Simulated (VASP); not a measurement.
# CuO: equation of state with PBE

The system is CuO.

```xyz
4
Lattice="1.9910 -2.1536 0.0000 1.9910 2.1536 0.0000 0.0000 0.0000 5.1559" Properties=species:S:1:pos:R:3 pbc="T T T"
Cu    0.9955   -1.0768    0.0000
Cu    0.9955    1.0768    2.5780
O     1.9910    0.0000    1.2890
O     1.9910    0.0000    3.8669
```

Measurements of this composition are mostly on another form, of space group No. 15.

```
Program             : VASP 6.6.1
Task                : equation of state
Functional          : PBE
Potentials or basis : VASP PAW PBE potentials, release 64 (Cu, O)
Cutoff              : 520 eV
k mesh              : 9 × 9 × 5
Occupations         : fermi-dirac, width 0.05 eV
Spin                : no spin polarisation
```

```
Equilibrium volume                        : 11.22 Å³/atom
Bulk modulus at fixed shape and positions : 150 GPa
Pressure derivative of the bulk modulus   : 4.7
```

Energy against volume, from the lowest point:
```
volume (Å³/atom)  energy (meV/atom)
          10.390              33.20
          10.611              17.11
          10.832               6.61
          11.053               1.08
          11.274               0.00
          11.496               2.90
          11.717               9.37
```

All runs of the series together: 4.2 min on 1 thread of Intel(R) Xeon(R) 6975P-C (Granite Rapids) (shared host).

Caveat: the cell was scaled at fixed shape and fractional positions, which overstates the stiffness of a crystal with free parameters, most of all of layers and chains; the run has no spin polarisation.
